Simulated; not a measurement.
**What is wrong with this input? (Fe$_{3}$Co)**

Intended: Fe$_{3}$Co, r2SCAN, plane waves and PAW. The input:

```yaml
crystal:
  lattice:
    - [4.023579445, 0.0, 0.0]
    - [0.0, 4.023579445, 0.0]
    - [0.0, 0.0, 2.82770517]
  atoms:
    - { symbol: Fe, position: [0.5, 0.5, 0.0], spin: 2.96 }
    - { symbol: Fe, position: [0.5, 0.0, 0.5], spin: 3.16 }
    - { symbol: Fe, position: [0.0, 0.5, 0.5], spin: 3.16 }
    - { symbol: Co, position: [0.0, 0.0, 0.0], spin: 2.11 }
basis:
  ecutwfc: 500
kpoints:
  mp_grid: { grid: [1, 1, 1] }
hamiltonian:
  xc: r2scan
scf:
  occupations: { method: gaussian, width: 0.1 }
output:
  forces: true
  stress: true
  eigenvalues: true
  populations: true
magnetization:
  spin_polarized: true
```

Command:

```bash
dft run input.yaml --threads 1 --pin off --max-ram 2560MiB --backend cpu --events-out ev --progress --plain --runs-dir out
```

From the log (HF is the Harris–Foulkes energy, dr2 the density residual in eV):

```text
k-points: 1
PAW frozen core: Fe, regenerated for the run's functional (the file was generated under x = pbe(κ = 0.804, μ = 0.2195), c = pbe(β = 0.0667))
PAW frozen core: Co, regenerated for the run's functional (the file was generated under x = pbe(κ = 0.804, μ = 0.2195), c = pbe(β = 0.0667))
Initial density: superposition of atomic densities
Starting moments: Σ|m| = 11.39 μB on 4 of 4 sites
SCF iter   1: HF=-18587.877245 eV  Δρ=1.43e-1 (↑4.92e-2 ↓1.43e-1) dr2=3.27e0  dr2_τ=4.45e-2  dr2_m=3.72e0  M=12.611 μB ∫|m|=12.780 μB
spin=Collinear: Resta preconditioning applied to the charge; magnetization (m = ρ↑ − ρ↓) channel mixes plain (no charge-response kernel on spin).
SCF iter   2: HF=-18588.072494 eV  Δρ=4.66e-2 (↑1.71e-2 ↓4.66e-2) dr2=8.50e-1  dr2_τ=2.74e-2  dr2_m=2.67e-1  M=13.000 μB ∫|m|=13.360 μB  κ⁻¹=1.0e0(r=1)
SCF iter   3: HF=-18588.771781 eV  Δρ=1.61e-2 (↑1.61e-2 ↓1.29e-2) dr2=2.25e-1  dr2_τ=3.04e-3  dr2_m=1.57e-2  M=13.000 μB ∫|m|=13.453 μB  κ⁻¹=4.5e-2(r=2)
SCF iter   4: HF=-18589.738033 eV  Δρ=1.21e-2 (↑9.36e-3 ↓1.21e-2) dr2=1.22e-1  dr2_τ=1.29e-3  dr2_m=8.45e-3  M=13.000 μB ∫|m|=13.490 μB
   ...
SCF iter  26: HF=-18590.137789 eV  Δρ=1.38e-5 (↑1.24e-5 ↓1.38e-5) dr2=9.12e-8  dr2_τ=2.15e-9  dr2_m=9.19e-10  M=13.000 μB ∫|m|=13.482 μB  κ⁻¹=4.1e-3(r=3)
SCF iter  27: HF=-18590.137789 eV  Δρ=7.87e-6 (↑4.46e-6 ↓7.87e-6) dr2=2.19e-8  dr2_τ=5.51e-10  dr2_m=5.10e-9  M=13.000 μB ∫|m|=13.482 μB  κ⁻¹=6.8e-4(r=4)
SCF iter  28: F=-18590.137789 eV  HF=-18590.137789 eV  Δρ=1.10e-5 (↑2.07e-6 ↓1.10e-5) dr2=6.55e-8  dr2_τ=4.00e-10  dr2_m=1.03e-8  M=13.000 μB ∫|m|=13.482 μB
SCF 1 converged in 28 iterations: F = -18590.137789 eV  dr2 = 6.55e-8
this state was not tested for a lower state beside it, because the mixer in use, unlike msr1, does not test its closes by its own steps (another_mixer; see scf.mixing.algorithm and scf.lower_state_search)
SCF converged after 28 iterations
Magnetization: 13.0000 μB (39.0000 up, 26.0000 down)
Absolute magnetization: 13.4827 μB (∫|ρ↑−ρ↓|, with the PAW one-centre terms)
Per-site moments (μB) at R_I (Å): [(3.5191, 1.0143), (3.5365, 1.0143), (3.5365, 1.0143), (2.5096, 1.0143)]
Free energy (F): -18590.137789 eV
E sigma→0 (E₀):  -18590.130869 eV
Entropy (-TS):   -0.013840 eV (-3.460 meV/atom)
Fermi energy:    18.447917 eV
--- Forces (eV/Å), atoms counted from 1 ---
  atom   1  Fe     0.00000000     0.00000000     0.00000000
  atom   2  Fe     0.00000000     0.00000000     0.00000000
  atom   3  Fe     0.00000000     0.00000000     0.00000000
  atom   4  Co     0.00000000     0.00000000     0.00000000
--- Stress (GPa, compression-positive) ---
       54.701701       0.000000       0.000000
        0.000000      54.701701       0.000000
        0.000000       0.000000     -48.561470
  P = ⅓ Tr σ = 20.2806 GPa (202.806 kbar)
```

Task: The run finished without an error. What is wrong all the same?

Result: The fault is one k-point for a metal. One point can't sample a Fermi surface. The cure is a converged mesh.

Fix (which also takes the starting moments of the reference run):

```diff
 crystal:
   atoms:
-    - { symbol: Fe, position: [0.5, 0.5, 0.0], spin: 2.96 }
-    - { symbol: Fe, position: [0.5, 0.0, 0.5], spin: 3.16 }
-    - { symbol: Fe, position: [0.0, 0.5, 0.5], spin: 3.16 }
-    - { symbol: Co, position: [0.0, 0.0, 0.0], spin: 2.11 }
+    - { symbol: Fe, position: [0.5, 0.5, 0.0], spin: 3.03 }
+    - { symbol: Fe, position: [0.5, 0.0, 0.5], spin: 3.2 }
+    - { symbol: Fe, position: [0.0, 0.5, 0.5], spin: 3.2 }
+    - { symbol: Co, position: [0.0, 0.0, 0.0], spin: 2.15 }
 kpoints:
-  mp_grid: { grid: [1, 1, 1] }
+  mp_grid: { grid: [10, 10, 14] }
```

With the mended input the run converges and gives a pressure of 0.37 GPa, no gap, site moments (μB) Fe +2.69, Fe +2.87 (×2), Co +1.92. The faulty run's energy lay 98.6 meV per atom lower. The faulty run also carried warnings: stability check not made.

The mended run took 5.8 min on 1 thread of Intel(R) Xeon(R) Processor @ 2.50GHz (Skylake/Cascade Lake), on a shared host, peak memory 1 GiB.